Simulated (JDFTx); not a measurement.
# TiSi: equation of state with PBEsol

The system is TiSi.

```
Ti Si
1.0
     3.79895    0.00000    0.00000
     0.00000    1.80670    2.13948
     0.00000   -1.80670    2.13948
Ti Si
1 1
Direct
  0.00000 0.04484 0.04484
  0.50000 0.55666 0.55666
```

The cell comes from a database or a generator and needn't be the stable form of this composition.

```json
{"Program": "JDFTx 1.7.0 (patched build)", "Task": "equation of state", "Functional": "PBEsol", "Potentials or basis": "PseudoDojo-SR-PBEsol-0.4.1-standard with smoothed tails", "Cutoff": "1143 eV", "Density cutoff": "9143 eV", "k mesh": "7 × 10 × 10", "Occupations": "fermi-dirac, width 0.05 eV", "Spin": "no spin polarisation"}
```

```json
{
  "Equilibrium volume": "14.21 Å³/atom",
  "Bulk modulus at fixed shape and positions": "147 GPa",
  "Pressure derivative of the bulk modulus": "4.0"
}
```

Energy against volume, from the lowest point:
```tsv
volume (Å³/atom)	energy (meV/atom)
13.803	5.24
14.097	0.00
14.391	0.56
14.684	6.36
14.978	16.91
15.272	31.71
15.566	50.35
```

Caveat: the cell was scaled at fixed shape and fractional positions, which overstates the stiffness of a crystal with free parameters, most of all of layers and chains.
